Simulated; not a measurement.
The cell is RuAs₂ (Pnnm) from a database of computed structures; cell and atoms were relaxed with r2SCAN. The symmetry is Pnnm (No. 58, orthorhombic); conventional cell a = 5.436 Å, b = 6.203 Å, c = 3.000 Å, 16.86 Å³ an atom. As is surrounded by 3 Ru at 2.46–2.48 Å and 1 As at 2.49 Å; Ru is surrounded by 6 As at 2.46–2.48 Å.

```
CELL_PARAMETERS angstrom
5.43559 0.00000 0.00000
0.00000 6.20253 0.00000
0.00000 0.00000 3.00020
ATOMIC_POSITIONS crystal
As 0.32914 0.86672 0.50000
As 0.67086 0.13328 0.50000
As 0.17086 0.36672 0.00000
As 0.82914 0.63328 0.00000
Ru 0.50000 0.50000 0.50000
Ru 0.00000 0.00000 0.00000
```

The questions ask for values computed with an electronic-structure code on this geometry. The values are computed, non-magnetic, and not measurements.

Given (6×4×8 mesh): r2SCAN gives an indirect gap of 0.57 eV, from S–R (0.31 of the way from S) to Γ–Z (0.49 of the way from Γ); the least direct gap is 0.95 eV at k = (0, 1/4, 1/4).

Q: What does PBE give for the gap (6×4×8 mesh)?

A: PBE gives an indirect gap of 0.43 eV, from S–R (0.30 of the way from S) to Γ–Z (0.50 of the way from Γ); the least direct gap is 0.79 eV at k = (0, 1/4, 1/4). The gap differs by -0.14 eV from r2SCAN's.

Q: How does the gap change from r2SCAN to PBE+SOC (6×4×8)?

A: The PBE+SOC gap is indirect, 0.45 eV (S–R (0.31 of the way from S) to Γ–Z (0.49 of the way from Γ)), below the direct gap of 0.79 eV at k = (0, 1/4, 1/4). Spin-orbit coupling itself accounts for +0.01 eV. The gap differs by -0.12 eV from r2SCAN's.

Q: What are ε∞ and the Born charges with PBE?

A: The electronic dielectric tensor ε∞ is 22.47, 27.76 and 18.40 along x, y and z. Born charges, averaged over directions: As +3.15, Ru -6.29 e.

Q: Relaxed again with PBEsol, is the cell stable at the zone centre, and where do its optical modes lie?

A: All optical modes at Γ are real, from 129 to 305 cm⁻¹ without the longitudinal term; this says nothing of other wave vectors. With the long-range field the highest mode reaches 315 cm⁻¹. The program warns that the force constants, and all that is formed from them, aren't settled on this k mesh.

Only the levels marked +SOC include spin-orbit coupling.

Where an edge lies off the special points, it is a point of the mesh or the k point where a search put PBE's edge or least direct gap, reused for the other functionals, whose own edges may lie a little apart; PBE's own value is read along its path and can be a few hundredths of an eV high.

Coordinates of k points refer to the reciprocal vectors of the primitive cell of the runs.

Set aside, since their points miss a band edge that the other levels read or their mesh is too coarse: HSE06, DDH-PBE0, PBE0, LC-ωPBE.

Timing: 8 timed runs behind this needed 15 s to 4.7 min of wall time each (median 33 s), on 2 threads of AMD EPYC 7R13 (Zen 3), plus one NVIDIA H100 GPU for one of the runs. Among them: PBE band structure (6 atoms), 15 s on 2 threads; r2SCAN single point (6 atoms), 17 s on 2 threads; PBE relaxation (6 atoms), 25 s on 2 threads; PBEsol relaxation (6 atoms), 31 s on 2 threads; r2SCAN relaxation (6 atoms), 56 s on 2 threads; PBEsol phonon run, 4.7 min on 2 threads. Launch command of the longest: `dft run input.yaml --threads 2 --pin off --max-ram 29491MiB --backend cpu --events-out ev --progress --plain --runs-dir out`. This isn't a like-for-like benchmark. The hosts were shared with other jobs. The program was a development build.
